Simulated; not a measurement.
Structures of BP: which is lowest?

Plane-wave DFT with scalar-relativistic PAW potentials, cutoff 500 eV, Γ-centred meshes chosen by cell and gap, Gaussian smearing with energies taken to zero width. Every cell was relaxed (cell and atoms) in a run of its own, within the symmetry of its start. Functional: r2SCAN.

Relaxed structures (starts from databases or built by putting these elements on another compound's sites):
A. Fmm2, 2 atoms in the computed cell, a = 3.205 Å, b = 7.973 Å, c = 5.546 Å; sites (symmetry × multiplicity) B mm2 × 4, P mm2 × 4; start: built
B. F-43m, 2 atoms in the computed cell, a = 4.537 Å; sites (symmetry × multiplicity) B -43m × 4, P -43m × 4; start: database

Q: Rank them by energy. Could pressure change the order?

A:
```csv
structure,group,E − E(lowest) (meV/atom),V (Å³/atom),gap on mesh (eV)
B,F-43m,0.0,11.67,1.41
A,Fmm2,397,17.72,0.84
```

B is lowest, 397 meV/atom under A. The lowest is also the densest of these, so pressure wouldn't bring one of the others in at first order. Other structures may lie lower than all of these, and vibrations aren't counted.

Cost: of two timed runs behind this (r2SCAN cell relaxation; inputs of 2 atoms), the shorter took 14 s of wall time and the longer 38 s, on 1 to 2 threads of AMD EPYC 7571 (where recorded). Some hosts were shared, and the program was a development build.
